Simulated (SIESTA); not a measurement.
HfS, 2 atoms in the cell. The structure is hexagonal, space group P-6m2 (No. 187). The conventional cell has a = 3.385 Å, b = 3.385 Å, c = 3.429 Å, α = 90.00°, β = 90.00°, γ = 120.00°. Hf (site symmetry -6m2) is surrounded by 6 S at 2.60 Å. S (site symmetry -6m2) has 6 Hf at 2.60 Å as nearest neighbours. The cell comes from a database or a generator and needn't be the stable form of this composition.

```yaml
Program: SIESTA 5.4.2
Task: single point
Functional: PBE
Potentials_or_basis: PseudoDojo 0.4 standard (PBE files)
Basis: DZP (energy shift 0.002 Ry)
Grid_cutoff: 800 Ry
Energy_shift: 0.002 Ry
k_mesh: 9 × 9 × 8
Occupations: fermi-dirac, width 0.05 eV
Spin: no spin polarisation
```

Potentials or basis: PseudoDojo 0.4 standard (PBE files), DZP (energy shift 0.002 Ry).

The run is started by

```bash
$ siesta HfS.fdf > HfS.out 2>&1
```

Hardware: 1 thread of Arm Neoverse V1, on a shared host.

Problem. How long does it take, and how much memory?

Solution. It took 65 s on 1 thread of Arm Neoverse V1, on a shared host, peak memory 0.3 GiB. Counts: scf iterations 9, k points 329, bands 32.
